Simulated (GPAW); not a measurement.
# MgSe (F-43m) in GPAW: further runs

The runs below take MgSe through single point, with r2SCAN, PBEsol.

Everything below comes from runs of GPAW 26.7.0. Logs are shortened: lines on timing, memory, paths and dates and some standing lists are left out, and cuts for length are marked. The log counts tension as positive stress, the text compression.

## (1) The structure

Symmetry: F-43m, No. 216, cubic system. The conventional cell has a = 5.938 Å, b = 5.938 Å, c = 5.938 Å, α = 90.00°, β = 90.00°, γ = 90.00°. Around Se (site symmetry -43m) lie 4 Mg at 2.57 Å. Around Mg (site symmetry -43m) lie 4 Se at 2.57 Å.

The cell comes from a database or a generator and needn't be the stable form of this composition.

## (2) Single point, r2SCAN (volume scaled by 1.08)

Contents of run.py:

```python
from ase import Atoms
from ase.dft.bandgap import bandgap
from ase.io import write
from ase.units import GPa
from gpaw import GPAW, PW

atoms = Atoms(['Se', 'Se', 'Se', 'Se', 'Mg', 'Mg', 'Mg', 'Mg'],
              cell=[[6.09215393, 0.0, 0.0],
                    [0.0, 6.09215393, 0.0],
                    [0.0, 0.0, 6.09215393]],
              scaled_positions=[[0.25, 0.25, 0.25],
                                [0.25, 0.75, 0.75],
                                [0.75, 0.75, 0.25],
                                [0.75, 0.25, 0.75],
                                [0.0, 0.0, 0.0],
                                [0.0, 0.5, 0.5],
                                [0.5, 0.0, 0.5],
                                [0.5, 0.5, 0.0]],
              pbc=True)

calc = GPAW(mode=PW(800),
            xc='MGGA_X_R2SCAN+MGGA_C_R2SCAN',
            kpts={'size': (5, 5, 5), 'gamma': True},
            occupations={'name': 'methfessel-paxton', 'order': 0, 'width': 0.05},
            nbands=52,
            convergence={'density': 1e-05, 'energy': 1e-05},
            maxiter=150,
            txt='gpaw.txt')
atoms.calc = calc
energy = atoms.get_potential_energy()
forces = atoms.get_forces()
stress = atoms.get_stress()
calc.write('gs.gpw')
write('result.traj', atoms)
print(f'Energy: {energy:.6f} eV')
print('Forces (eV/A):')
print(forces.round(4))
print('Stress (GPa):', (stress / GPa).round(3))
print('Fermi level:', round(calc.get_fermi_level(), 4), 'eV')
print(f'Gap: {bandgap(calc)[0]:.4f} eV, direct: {bandgap(calc, direct=True)[0]:.4f} eV')
```

Potentials or basis: GPAW PAW data sets (gpaw-data 1.2.1), pw.

The run is started by

```
OMP_NUM_THREADS=1 python run.py
```

gpaw.txt:

```text
__  _  _
 | _ |_)|_||  |
 |__||  | ||/\| - 26.7.0

Input parameters:
  mode=PW(ecut=800.0),
  convergence={'density': 1e-05, 'energy': 1e-05},
  kpts=MonkhorstPack(size=(5, 5, 5), gamma=True),
  maxiter=150,
  nbands=52,
  occupations=Occupations(name='methfessel-paxton', order=0, width=0.05),
  xc=XC(name='MGGA_X_R2SCAN+MGGA_C_R2SCAN')

Diagonalizing LCAO Hamiltonian
Converting LCAO to pw mode
     .--------------.
    /|              |
   / |              |
  /  |  Se          |
 *   |              |
 |   |       Se     |
 | Mg|         Se   |
 |   .--------------.
 |  / SeMg         /
 | /      Mg      /
 |/              /
 Mg-------------*

Atoms  # Å, Bohr magnetons
|   | symbol |        x |        y |        z |    initial magnetic moments |
|---|--------|----------|----------|----------|-----------------------------|
| 0 |     Se | 1.523038 | 1.523038 | 1.523038 | ( 0.0000,  0.0000,  0.0000) |
| 1 |     Se | 1.523038 | 4.569115 | 4.569115 | ( 0.0000,  0.0000,  0.0000) |
| 2 |     Se | 4.569115 | 4.569115 | 1.523038 | ( 0.0000,  0.0000,  0.0000) |
| 3 |     Se | 4.569115 | 1.523038 | 4.569115 | ( 0.0000,  0.0000,  0.0000) |
| 4 |     Mg | 0.000000 | 0.000000 | 0.000000 | ( 0.0000,  0.0000,  0.0000) |
| 5 |     Mg | 0.000000 | 3.046077 | 3.046077 | ( 0.0000,  0.0000,  0.0000) |
| 6 |     Mg | 3.046077 | 0.000000 | 3.046077 | ( 0.0000,  0.0000,  0.0000) |
| 7 |     Mg | 3.046077 | 3.046077 | 0.000000 | ( 0.0000,  0.0000,  0.0000) |

Unit cell  # Å
| periodic |        x |        y |        z |  lengths |    angles |
|----------|----------|----------|----------|----------|-----------|
|      yes | 6.092154 | 0.000000 | 0.000000 | 6.092154 | 90.000000 |
|      yes | 0.000000 | 6.092154 | 0.000000 | 6.092154 | 90.000000 |
|      yes | 0.000000 | 0.000000 | 6.092154 | 6.092154 | 90.000000 |

Number of symmetries: 24
Symmetry operations  # r_c * U_cc + t_c -> r_c
|    | kind |            matrix            |
|----|------|------------------------------|
|  0 |  E   |  1, 0, 0,  0, 1, 0,  0, 0, 1 |
|  1 |  σ   |  1, 0, 0,  0, 0, 1,  0, 1, 0 |
|  2 |  σ   |  1, 0, 0,  0, 0,-1,  0,-1, 0 |
|  3 |  C2  |  1, 0, 0,  0,-1, 0,  0, 0,-1 |
|  4 |  σ   |  0, 1, 0,  1, 0, 0,  0, 0, 1 |
|  5 |  C3  |  0, 1, 0,  0, 0, 1,  1, 0, 0 |
|  6 |  C3  |  0, 1, 0,  0, 0,-1, -1, 0, 0 |
|  7 |  S4  |  0, 1, 0, -1, 0, 0,  0, 0,-1 |
|  8 |  C3  |  0, 0, 1,  1, 0, 0,  0, 1, 0 |
|  9 |  σ   |  0, 0, 1,  0, 1, 0,  1, 0, 0 |
| 10 |  S4  |  0, 0, 1,  0,-1, 0, -1, 0, 0 |
| 11 |  C3  |  0, 0, 1, -1, 0, 0,  0,-1, 0 |
| 12 |  C3  |  0, 0,-1,  1, 0, 0,  0,-1, 0 |
| 13 |  σ   |  0, 0,-1,  0, 1, 0, -1, 0, 0 |
| 14 |  S4  |  0, 0,-1,  0,-1, 0,  1, 0, 0 |
| 15 |  C3  |  0, 0,-1, -1, 0, 0,  0, 1, 0 |
| 16 |  S4  |  0,-1, 0,  1, 0, 0,  0, 0,-1 |
| 17 |  C3  |  0,-1, 0,  0, 0, 1, -1, 0, 0 |
| 18 |  C3  |  0,-1, 0,  0, 0,-1,  1, 0, 0 |
| 19 |  σ   |  0,-1, 0, -1, 0, 0,  0, 0, 1 |
| 20 |  C2  | -1, 0, 0,  0, 1, 0,  0, 0,-1 |
| 21 |  S4  | -1, 0, 0,  0, 0, 1,  0,-1, 0 |
| 22 |  S4  | -1, 0, 0,  0, 0,-1,  0, 1, 0 |
| 23 |  C2  | -1, 0, 0,  0,-1, 0,  0, 0, 1 |

BZ-sampling:
  Number of BZ points: 125
  Number of IBZ points: 10

  Monkhorst-Pack size: [5, 5, 5]
  Monkhorst-Pack shift: [0, 0, 0]

K-points  # in reciprocal-cell coordinates
|   |                                coordinates |     weight |
|---|--------------------------------------------|------------|
| 0 | (  0.00000000,   0.00000000,   0.00000000) | 0.00800000 |
| 1 | (  0.20000000,   0.00000000,   0.00000000) | 0.04800000 |
| 2 | (  0.20000000,   0.20000000,   0.00000000) | 0.09600000 |
| 3 | (  0.20000000,   0.20000000,   0.20000000) | 0.06400000 |
| 4 | (  0.40000000,   0.00000000,   0.00000000) | 0.04800000 |
| 5 | (  0.40000000,   0.20000000,   0.00000000) | 0.19200000 |
| 6 | (  0.40000000,   0.20000000,   0.20000000) | 0.19200000 |
| 7 | (  0.40000000,   0.40000000,   0.00000000) | 0.09600000 |
| 8 | (  0.40000000,   0.40000000,   0.20000000) | 0.19200000 |
| 9 | (  0.40000000,   0.40000000,   0.40000000) | 0.06400000 |

Plane wave coefficients: 11643
Cutoff: 800.0 eV

Spin-components: 1 (collinear spins)
Bands:           52
Projectors:      40
Spin-degeneracy: 2
Datatype:        complex128

Parallelization:
  kpt:    1
  domain: 1
  band:   1

Density:
  Valence electrons: 64.0
  Components: 1
  Grid points: [40 40 40]
  Charge: 0.0  # |e|

Potential:
  Grid points: [40 40 40]

species:
  Se:
    name:    Selenium
    Z:       34.0
    valence: 6
    core:    28
    charge:  0.0  # [|e|]
    compensation charges:
      type: gauss
      rc: 0.27  # [Å]
      lmax: 2
    cutoffs:
      filter: 1.77  # [Å]
      core: 2.67  # [Å]
    projectors
    | kind |    occ | energy [eV] | rcut [Å] |
    |------|--------|-------------|----------|
    |   4s |  2.000 |     -17.277 |    0.847 |
    |   4p |  4.000 |      -6.512 |    1.005 |
    |    s |        |       9.935 |    0.847 |
    |    p |        |      20.699 |    1.005 |
    |    d |        |       0.000 |    0.847 |

    Using partial waves for Se as LCAO basis

  Mg:
    name:    Magnesium
    Z:       12.0
    valence: 10
    core:    2
    charge:  0.0  # [|e|]
    compensation charges:
      type: gauss
      rc: 0.33  # [Å]
      lmax: 2
    cutoffs:
      filter: 1.86  # [Å]
      core: 0.54  # [Å]
    projectors
    | kind |    occ | energy [eV] | rcut [Å] |
    |------|--------|-------------|----------|
    |   2s |  2.000 |     -79.840 |    1.090 |
    |   3s |  2.000 |      -4.705 |    1.090 |
    |   2p |  6.000 |     -46.613 |    1.085 |
    |   3p |  0.000 |      -1.330 |    1.085 |
    |    d |        |       0.000 |    1.037 |

    Using partial waves for Mg as LCAO basis

Reference energy: -286212.708077  # eV

eigensolver:
  PPCG
  Converge bands: occupied
  niter=2

density mixing:
  MSR1-Mixer
  Pratt-step length: 0.05
  Maximum mixing coefficient: 0.75
  Old densities: 10
  SVD Regularization: 0.005
  Good broyden scale: 1.0
  Trust region scale: 1.0
  Backstep threshold: 4.0
  History deletion threshold: 6.0
  Fourier metric: weight=20.0, sigma=0.015

occupation numbers:
  Methfessel-Paxton:
    width: 0.0500  # eV
    order: 0

poisson solver:
  ecut: 6400.0  # eV

xc functional:
  name: MGGA_X_R2SCAN+MGGA_C_R2SCAN with 2 nearest neighbor stencil

convergence criteria:
- Maximum integral of absolute [dens]ity change: 1e-05 electrons / valence electron
- Maximum [total energy] change in last 3 cyles: 1e-05 eV / valence electron
- Maximum integral of absolute [eigenst]ate change: 4e-08 eV^2 / valence electron
maximum number of iterations: 150

SCF iterations
|iter     | |      energy | eigst |  dens |
|---------|-|-------------|-------|-------|
|iter:   1| |  -88.240458 | +0.40 |       |
|iter:   2| |  -79.332020 | -1.30 | -1.10 |
|iter:   3| |  -79.484763 | -1.17 | -1.10 |
|iter:   4| |  -78.790580 | -1.95 | -1.27 |
|iter:   5| |  -78.803206 | -2.53 | -2.08 |
|iter:   6| |  -78.804474 | -3.61 | -2.62 |
|iter:   7| |  -78.804360 | -4.67 | -3.27 |
|iter:   8| |  -78.804363c| -5.72 | -3.96 |
|iter:   9| |  -78.804363c| -6.57 | -4.61 |
|iter:  10| |  -78.804363c| -7.51c| -5.42c|

Converged in 10 steps
Energy contributions relative to reference atoms: (reference = -286212.708077)

Energy contributions:
  Kinetic:          41.694404
  Coulomb:         -37.345256
  Zero:             -0.408906
  External:          0.000000
  Xc:              -82.744606
  Entropy:          -0.000000
  Spinorbit:         0.000000
  ----------------------------
  Free energy:     -78.804363
  Extrapolated:    -78.804363

dipole moment: (-17.395291, -17.395291, -17.395291)  # |e|*Ang

Fermi level: 1.989
Eigenvalues  # (at kpt = [0.000, 0.000, 0.000])
| band index |      eig [eV] | occ [0-2] |
|------------|---------------|-----------|
|          0 |       -76.329 |     2.000 |
|        ... |               |           |
|         24 |         0.182 |     2.000 |
|         25 |         0.182 |     2.000 |
|         26 |         0.182 |     2.000 |
|         27 |         0.182 |     2.000 |
|         28 |         0.182 |     2.000 |
|         29 |         1.201 |     2.000 |
[... 8 lines left out ...]
|         38 |         6.621 |     0.000 |
|         39 |         8.803 |     0.000 |
|        ... |               |           |
|         51 |        12.885 |     0.000 |

Gap: 3.012 eV
Transition (v -> c):
  (s=0, k=0, n=31, [0.00, 0.00, 0.00]) -> (s=0, k=0, n=32, [0.00, 0.00, 0.00])
No difference between direct/indirect transitions

Forces  # eV/Ang
|        x |        y |        z |
|----------|----------|----------|
| -0.00000 | -0.00000 | -0.00000 |  # Se   0
| -0.00000 |  0.00000 |  0.00000 |  # Se   1
|  0.00000 |  0.00000 | -0.00000 |  # Se   2
|  0.00000 | -0.00000 |  0.00000 |  # Se   3
|  0.00000 | -0.00000 | -0.00000 |  # Mg   4
| -0.00000 | -0.00000 |  0.00000 |  # Mg   5
| -0.00000 |  0.00000 | -0.00000 |  # Mg   6
|  0.00000 | -0.00000 | -0.00000 |  # Mg   7

Stress tensor  # eV/Ang^3
|        x |        y |        z |
|----------|----------|----------|
| 0.018908 | 0.000000 | 0.000000 |
| 0.000000 | 0.018908 | 0.000000 |
| 0.000000 | 0.000000 | 0.018908 |

# Writing to gs.gpw (mode='')
```

Wall time 4 min (1 thread of Arm Neoverse V2, shared host); peak memory 0.47 GiB.

What came out:

| Quantity | Value |
| --- | --- |
| Free energy | -78.8044 eV |
| Pressure | -3.0 GPa |
| Band gap on the k mesh | 3.01 eV |

Levels at points of the mesh, in eV from the valence-band top:
| k point | band 29 | band 30 | band 31 | band 32 | band 33 | band 34 | band 35 | band 36 |
| --- | --- | --- | --- | --- | --- | --- | --- | --- |
| (0.00, 0.00, 0.00) | -1.02 | 0.00 | 0.00 | 0.00 | 3.01 | 3.94 | 3.94 | 3.94 |

Caveat: the PAW data sets were made with another functional, which shifts forces and pressure a little.

## (3) Single point, PBEsol

Contents of run.py:

```python
from ase import Atoms
from ase.dft.bandgap import bandgap
from ase.io import write
from ase.units import GPa
from gpaw import GPAW, PW, setup_paths

setup_paths.insert(0, '.')

atoms = Atoms(['Se', 'Mg'],
              cell=[[0.0, 2.9689276942, 2.9689276942],
                    [2.9689276942, 0.0, 2.9689276942],
                    [2.9689276942, 2.9689276942, 0.0]],
              scaled_positions=[[0.75, 0.75, 0.75],
                                [0.0, 0.0, 0.0]],
              pbc=True)

calc = GPAW(mode=PW(650),
            xc='PBEsol',
            kpts={'size': (6, 6, 6), 'gamma': True},
            occupations={'name': 'fermi-dirac', 'width': 0.05},
            nbands=16,
            maxiter=120,
            txt='gpaw.txt')
atoms.calc = calc
energy = atoms.get_potential_energy()
forces = atoms.get_forces()
stress = atoms.get_stress()
calc.write('gs.gpw')
write('result.traj', atoms)
print(f'Energy: {energy:.6f} eV')
print('Forces (eV/A):')
print(forces.round(4))
print('Stress (GPa):', (stress / GPa).round(3))
print('Fermi level:', round(calc.get_fermi_level(), 4), 'eV')
print(f'Gap: {bandgap(calc)[0]:.4f} eV, direct: {bandgap(calc, direct=True)[0]:.4f} eV')
```

Potentials or basis: PAW data sets generated in the run's folder for this functional, pw.

The run is started by

```
gpaw-setup -f PBEsol Mg Se
OMP_NUM_THREADS=1 python run.py
```

It took 7 s on 1 thread of INTEL XEON PLATINUM 8581C at 2.10GHz (Emerald Rapids), shared host; peak memory 0.15 GiB.

The run converged. Its results:

| Property | Result |
| --- | --- |
| Free energy | -8.1021 eV |
| Pressure | 0.0 GPa |
| Band gap on the k mesh | 2.53 eV, direct |

Levels at points of the mesh, in eV from the valence-band top:
```csv
k point,band 5,band 6,band 7,band 8,band 9,band 10,band 11,band 12
"(0.00, 0.00, 0.00)",-11.63,0.00,0.00,0.00,2.53,7.08,7.08,7.08
"(0.50, 0.50, 0.00)",-10.88,-2.97,-1.12,-1.12,3.29,4.83,10.64,11.21
"(0.50, 0.50, 0.50)",-11.06,-3.25,-0.37,-0.37,4.15,6.87,6.87,8.03
```

Caveat: the cutoff is short for stress and forces, so pressures can be off by a GPa or more.
